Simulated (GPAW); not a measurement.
Write an ASE script for GPAW 26.7.0 that does the following.

```
Task                : single point
Functional          : LDA
Potentials or basis : the program's PAW data sets (release 1.2.1) made for this functional
Cutoff              : 800 eV
Basis               : pw
k mesh              : 7 × 7 × 6
Occupations         : gaussian, width 0.05 eV
Spin                : no spin polarisation
Maxiter             : 150
```

The system is PbO (Litharge).

```
CELL_PARAMETERS angstrom
3.99000 0.00000 0.00000
0.00000 3.99000 0.00000
0.00000 0.00000 5.01000
ATOMIC_POSITIONS crystal
Pb 0.50000 0.00000 0.76000
Pb 0.00000 0.50000 0.24000
O 0.50000 0.50000 0.00000
O 0.00000 0.00000 0.00000
```

These files were run (other wordings do the same):

run.py

```python
from ase import Atoms
from ase.dft.bandgap import bandgap
from ase.io import write
from ase.units import GPa
from gpaw import GPAW, PW

atoms = Atoms(['Pb', 'Pb', 'O', 'O'],
              cell=[[3.99, 0.0, 0.0],
                    [0.0, 3.99, 0.0],
                    [0.0, 0.0, 5.01]],
              scaled_positions=[[0.5, 0.0, 0.76],
                                [0.0, 0.5, 0.24],
                                [0.5, 0.5, 0.0],
                                [0.0, 0.0, 0.0]],
              pbc=True)

calc = GPAW(mode=PW(800),
            xc='LDA',
            kpts={'size': (7, 7, 6), 'gamma': True},
            occupations={'name': 'methfessel-paxton', 'order': 0, 'width': 0.05},
            nbands=33,
            convergence={'density': 1e-05, 'energy': 1e-05},
            maxiter=150,
            txt='gpaw.txt')
atoms.calc = calc
energy = atoms.get_potential_energy()
forces = atoms.get_forces()
stress = atoms.get_stress()
calc.write('gs.gpw')
write('result.traj', atoms)
print(f'Energy: {energy:.6f} eV')
print('Forces (eV/A):')
print(forces.round(4))
print('Stress (GPa):', (stress / GPa).round(3))
print('Fermi level:', round(calc.get_fermi_level(), 4), 'eV')
print(f'Gap: {bandgap(calc)[0]:.4f} eV, direct: {bandgap(calc, direct=True)[0]:.4f} eV')
```

Potentials or basis: the program's PAW data sets (release 1.2.1) made for this functional, pw.

Command:

```bash
$ OMP_NUM_THREADS=1 python run.py
```

Results of the run:

```
Pressure               : -4.3 GPa
Largest force          : 0.667 eV/Å
Band gap on the k mesh : 1.36 eV, indirect (least direct gap 2.26 eV)
```

Caveat: spin-orbit coupling is left out, which as a rule narrows the gap of such compounds by several tenths of an eV; an odd mesh through Γ misses points on the zone boundary, where band edges often lie.

Run time: 110 s on 1 thread of Arm Neoverse V1, with other jobs on the host, peak memory 0.29 GiB.
